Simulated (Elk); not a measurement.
GdIn: Fourier components of the all-electron density

```
Gd In
1.0
     3.83000    0.00000    0.00000
     0.00000    3.83000    0.00000
     0.00000    0.00000    3.83000
Gd In
1 1
Direct
  0.00000 0.00000 0.00000
  0.50000 0.50000 0.50000
```

Atoms are numbered in the order listed.

The geometry is COD entry 2310167, unchecked; take it as a test cell.

Semilocal functionals without a Hubbard term describe localised f shells poorly; where the shell is localised, the real material differs.

Runs of this kind can end on a higher state of the open shell or of the magnetic order, so this needn't be the ground state of the method.

Spin–orbit coupling is left out, though it moves levels of the heavy atoms by tenths of an eV or more.

Computed with DFT, PBE, all-electron APW+lo, Dirac cores, scalar-relativistic bands (Elk 11.2.3 with local patches).

Sampling and basis: a Γ-centred 9×9×9 k mesh, Fermi–Dirac smearing of 0.0816 eV, R·Kmax = 8 on the mean sphere radius, lmax = 10, spin-polarised from start moments Gd1 up, ending with a cell moment of 7.15 μB; no run of a second program bears this one out, and levels, gaps and moments can depend on Elk's basis and start.

|F| is in electrons for the cell listed above (2 atoms), for atoms at rest (no thermal factor, no anomalous dispersion); h k l refer to that cell's reciprocal vectors, one member of each set of equal d and |F|.

(1) List the first reflections with d and |F|.

(2) What is F(000)?

Results:

(1) 
```
  h k l  count   d (Å)  sin θ/λ (1/Å)  F modulus (e)
  1 0 0      6  3.8300          0.131          13.57
 1 -1 0     12  2.7082          0.185          94.03
  1 1 1      8  2.2113          0.226          12.86
  0 0 2      6  1.9150          0.261          84.54
  1 2 0     24  1.7128          0.292          12.03
 1 -2 1     24  1.5636          0.320          77.73
 0 2 -2     12  1.3541          0.369          72.45
  0 3 0      6  1.2767          0.392          10.97
 1 -2 2     24  1.2767          0.392          10.96
  3 1 0     24  1.2112          0.413          68.21
 1 -3 1     24  1.1548          0.433          10.59
2 -2 -2      8  1.1056          0.452          64.72
```

(2) The number of electrons in the cell, 113.

The Elk run behind this (2 atoms in its input) took 2.3 min of wall time on one thread (processor not recorded).
